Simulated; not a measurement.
LiB: what symmetry allows forces and stress to be

```xyz
4
Lattice="4.1067 0.0773 0.0654 -1.9864 3.5952 -0.0654 0.0505 -0.0291 3.1224" Properties=species:S:1:pos:R:3 pbc="T T T"
Li    0.0317    2.4301    0.7125
Li    2.0810    1.2469    2.3820
B    -0.0093    0.0054    0.8084
B     0.1179   -0.0681    2.3419
```

Theory: DFT PBE, scalar-relativistic, plane waves, PAW.

Cutoff 420 eV; k points 10×10×12 on the computed 4-atom cell (Γ-centred); Gaussian smearing, width 0.10 eV; no spin polarisation.

This distorted cell has space group Cm, with 2 operations.

Without a calculation: in which directions can each atom feel a force?

A force must be left unchanged by every operation that keeps its atom in place, so it lies in the space that those operations leave fixed. Atoms that the group maps onto each other feel forces of one size.
```
atom site symmetry operations at the site equivalent to atom allowed force (Cartesian)
 Li1              m                       2                   1  in the plane normal to (0.50, 0.87, 0.00)
 Li2              m                       2                   2  in the plane normal to (0.50, 0.87, 0.00)
  B3              m                       2                   3  in the plane normal to (0.50, 0.87, 0.00)
  B4              m                       2                   4  in the plane normal to (0.50, 0.87, 0.00)
```

That leaves 8 independent force components of 12, tied by 2 conditions that the forces sum to zero, so 6 remain. A relaxation in this cell that keeps the symmetry moves the atoms in these directions alone.

And the stress tensor?

It must be invariant under the point group, which leaves 4 independent components. Linear relations between components hold in this frame.

Do the computed values obey this?

Yes. Forces (eV/Å):
```
Li1 -0.058  0.033  0.057
Li2  0.249 -0.144 -0.066
B3   0.208 -0.120 -1.004
B4  -0.399  0.230  1.014
```

Stress (GPa, compression positive, xx yy zz yz xz xy): -3.52 -4.20 -0.75 -0.08 0.13 -0.59. The program imposes the same operations on density, forces and stress, so this confirms the analysis and is no independent test of the calculation.

Time and hardware: the PBE single point behind this (4 atoms in its input) took 21 s of wall time on one thread (processor not recorded). The program was a development build.
